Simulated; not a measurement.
What is wrong with this input? (HfS)

Someone meant to compute HfS with PBE, plane waves and PAW and wrote this input.

```yaml
crystal:
  lattice:
    - [3.3851959966, 0.0, 0.0]
    - [-1.6925979983, 2.9316657298, 0.0]
    - [0.0, 0.0, 3.42923596]
  atoms:
    - { symbol: Hf, position: [0.0, 0.0, 0.0] }
    - { symbol: S, position: [0.6666666667, 0.3333333333, 0.5] }
basis:
  ecutwfc: 420
kpoints:
  mp_grid: { grid: [12, 12, 12] }
hamiltonian:
  xc: gga
scf:
  occupations: { method: gaussian, width: 0.1 }
output:
  forces: true
  stress: true
  eigenvalues: true
```

Command:

```bash
dft run input.yaml --threads 1 --pin off --max-ram 2560MiB --backend cpu --events-out ev --progress --plain --runs-dir out
```

From the log:

```text
Error: YAML parse error: error: line 14 column 7: hamiltonian.xc: unknown variant `gga`, expected one of `lda`, `lda-pw`, `pw92`, `pbe`, `pbesol`, `rpbe`, `revpbe`, `blyp`, `pbe0`, `revpbe0`, `b3lyp`, `b3lyp5`, `hse06`, `wpbeh`, `hiss`, `lc_wpbe`, `cam_b3lyp`, `hf`, `r2scan`, `r2scanh`, `r2scan0`, `r2scan50`
  --> <input>:14:7
   |
12 |   mp_grid: { grid: [12, 12, 12] }
13 | hamiltonian:
14 |   xc: gga
   |       ^ hamiltonian.xc: unknown variant `gga`, expected one of `lda`, `lda-pw`, `pw92`, `pbe`, `pbesol`, `rpbe`, `revpbe`, `blyp`, `pbe0`, `revpbe0`, `b3lyp`, `b3lyp5`, `hse06`, `wpbeh`, `hiss`, `lc_wpbe`, `cam_b3lyp`, `hf`, `r2scan`, `r2scanh`, `r2scan0`, `r2scan50`
15 | scf:
16 |   occupations: { method: gaussian, width: 0.1 }
   |
```

Problem. Which fault does the input hold?
A. A functional's name that the program doesn't know
B. Starting moments without spin polarisation
C. Lattice vectors converted from bohr twice
D. A total moment locked at a wrong value
E. Lattice vectors in bohr read as angstrom

Solution. A. The name isn't in the program's list. The cure is a listed name.

Mended input, as a difference:

```diff
 hamiltonian:
-  xc: gga
+  xc: pbe
```

The mended run converges, with a pressure of 2.25 GPa, no gap.

The mended run took 9.3 s on 1 thread of Intel(R) Xeon(R) Processor @ 2.70GHz, with other jobs on the host, peak memory 0.42 GiB.